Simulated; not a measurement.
A (001) slab of Ti₂O₃ (R-3c (No. 167)), 17 planes, outer planes Ti (top) and Ti (bottom), with 27 atoms (Ti12O15) in a surface cell of A = 22.531 Å², as cut from the bulk:

```
CELL_PARAMETERS angstrom
5.10059 0.00000 0.00000
-2.55029 4.41724 0.00000
0.00000 0.00000 27.00591
ATOMIC_POSITIONS crystal
Ti 0.00000 0.00000 0.27772
Ti 0.66667 0.33333 0.29008
O 0.00000 0.68776 0.32712
O 0.31224 0.31224 0.32712
O 0.68776 0.00000 0.32712
Ti 0.33333 0.66667 0.36416
Ti 0.00000 0.00000 0.37652
O 0.33333 0.97891 0.41356
O 0.02109 0.35443 0.41356
O 0.64557 0.66667 0.41356
Ti 0.66667 0.33333 0.45060
Ti 0.33333 0.66667 0.46296
O 0.66667 0.02109 0.50000
O 0.97891 0.64557 0.50000
O 0.35443 0.33333 0.50000
Ti 0.00000 0.00000 0.53704
Ti 0.66667 0.33333 0.54940
O 0.00000 0.31224 0.58644
O 0.68776 0.68776 0.58644
O 0.31224 0.00000 0.58644
Ti 0.33333 0.66667 0.62348
Ti 0.00000 0.00000 0.63584
O 0.33333 0.35443 0.67288
O 0.64557 0.97891 0.67288
O 0.02109 0.66667 0.67288
Ti 0.66667 0.33333 0.70992
Ti 0.33333 0.66667 0.72228
```

All numbers below come from DFT PBE, scalar-relativistic, plane waves, PAW. Cutoff 420 eV; k points 9×9×1 on the computed 27-atom cell (Γ-centred); Gaussian smearing, width 0.10 eV; no spin polarisation. The cell repeats along c with a dipole correction in the vacuum.

The relaxed slab holds 5 formula units of Ti$_{2}$O$_{3}$ and 2 further Ti. Against those formula units in the bulk and the further Ti in its standard state it lies 7.543 eV higher. The formation energy of Ti$_{2}$O$_{3}$ from the standard states is -14.432 eV a formula unit (uncorrected, no zero-point or thermal terms).

Q: Over what range can the chemical potential of Ti vary, and what is the surface energy at both ends?

A: In contact with the bulk, 2μ(Ti) + 3μ(O) is fixed. With Δμ counted from the standard states, Δμ(Ti) ≤ 0 keeps elemental Ti from forming, and Δμ(O) ≤ 0 requires Δμ(Ti) ≥ ΔH/2 = -7.216 eV. Other compounds of Ti and O can narrow this range. Then γ, the mean of both faces, = [7.543 eV − 2.00·Δμ(Ti)]/(2A). At the Ti-rich end (Δμ = 0): 7.543/(2 × 22.531) × 16.02 = 2.68 J/m². At the Ti-poor end: (7.543 + 14.432)/(2 × 22.531) × 16.02 = 7.81 J/m².

Q: How does its energy depend on growth conditions?

A: It carries an excess of Ti, so its energy falls by 0.71 J/m² for each eV that μ(Ti) rises: Ti-rich conditions lower it; whether it appears depends on the other terminations.

Spin polarisation was left out, and a magnetic state may lie lower.

Run times: 6 of the runs behind this (inputs of 2 to 27 atoms) took 5.6 s to 9.2 min of wall time each (median 67 s), on 1 to 4 threads of Intel Xeon Platinum 8259CL (Skylake/Cascade Lake) or Intel Xeon at 2.5 GHz (Skylake/Cascade Lake), where recorded. Of these: PBE single point (2 runs, 10 to 27 atoms), 31 to 95 s each on 4 threads; PBE cell relaxation (10 atoms), 2.6 min on 4 threads; PBE relaxation (27 atoms), 9.2 min on 4 threads. Launch command of the longest: `dft run input.yaml --threads 4 --pin off --max-ram 10240MiB --backend cpu --events-out ev --progress --plain --runs-dir out`. The times give a sense of scale, and aren't a controlled comparison. Some hosts were shared with other jobs. The program was a development build.
